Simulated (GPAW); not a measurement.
Wanted: an ASE script for a GPAW 26.7.0 run.

```
Task                : relaxation of cell and atoms
Functional          : PBEsol
Potentials or basis : PAW data sets generated in the run's folder for this functional
Cutoff              : 600 eV
Basis               : pw
k mesh              : 4 × 4 × 4
Occupations         : fermi-dirac, width 0.05 eV
Spin                : no spin polarisation
Target pressure     : 20 GPa
Maxiter             : 150
Optimizer           : BFGS
Fmax                : 0.02 eV/Å
Max steps           : 60
Target pressure     : 20 GPa
Convergence         : density=1e-05 forces=0.0001
```

W:

```
W
1.0
     5.08300    0.00000    0.00000
     0.00000    5.08300    0.00000
     0.00000    0.00000    5.08300
W
8
Direct
  0.50000 0.25000 0.00000
  0.50000 0.75000 0.00000
  0.75000 0.00000 0.50000
  0.25000 0.00000 0.50000
  0.00000 0.50000 0.75000
  0.00000 0.50000 0.25000
  0.50000 0.50000 0.50000
  0.00000 0.00000 0.00000
```

This isn't the form of W at room conditions, which is bcc.

These files were run (other wordings do the same):

run.py

```python
from ase import Atoms
from ase.filters import FrechetCellFilter
from ase.io import write
from ase.optimize import BFGS
from ase.units import GPa
from gpaw import GPAW, PW, setup_paths

setup_paths.insert(0, '.')

atoms = Atoms(['W', 'W', 'W', 'W', 'W', 'W', 'W', 'W'],
              cell=[[5.083, 0.0, 0.0],
                    [0.0, 5.083, 0.0],
                    [0.0, 0.0, 5.083]],
              scaled_positions=[[0.5, 0.25, 0.0],
                                [0.5, 0.75, 0.0],
                                [0.75, 0.0, 0.5],
                                [0.25, 0.0, 0.5],
                                [0.0, 0.5, 0.75],
                                [0.0, 0.5, 0.25],
                                [0.5, 0.5, 0.5],
                                [0.0, 0.0, 0.0]],
              pbc=True)

calc = GPAW(mode=PW(600),
            xc='PBEsol',
            kpts={'size': (4, 4, 4), 'gamma': True},
            occupations={'name': 'fermi-dirac', 'width': 0.05},
            nbands=94,
            convergence={'density': 1e-05, 'forces': 0.0001},
            maxiter=150,
            txt='gpaw.txt')
atoms.calc = calc
opt = BFGS(FrechetCellFilter(atoms, scalar_pressure=20 * GPa), trajectory='relax.traj', logfile='-')
done = opt.run(fmax=0.02, steps=60)
calc.write('gs.gpw')
write('result.traj', atoms)
print('Converged:', done)
print('Cell:', atoms.cell.cellpar().round(4))
print('Volume:', round(atoms.get_volume(), 4))
print(atoms.get_scaled_positions().round(5))
```

Potentials or basis: PAW data sets generated in the run's folder for this functional, pw.

Launch:

```sh
$ gpaw-setup -f PBEsol W
$ OMP_NUM_THREADS=1 python run.py
```

Results of the run:

- Relaxed volume: 15.03 Å³/atom
- Relaxed cell: a = 4.936 Å, b = 4.936 Å, c = 4.936 Å, α = 90.00°, β = 90.00°, γ = 90.00°
- Space group after relaxing (to 0.05 Å): Pm-3n (No. 223)
- Energy change on relaxing (the enthalpy is what falls): +34.3 meV/atom
- Ionic steps: 4
- Pressure after relaxing: 19.9 GPa
- Band gap on the k mesh: none (metal or under the smearing width)

Caveat: the real-space grid changes only in steps as the cell moves.

It took 6.4 min on 1 thread of Arm Neoverse V2 (shared host), peak memory 0.37 GiB.
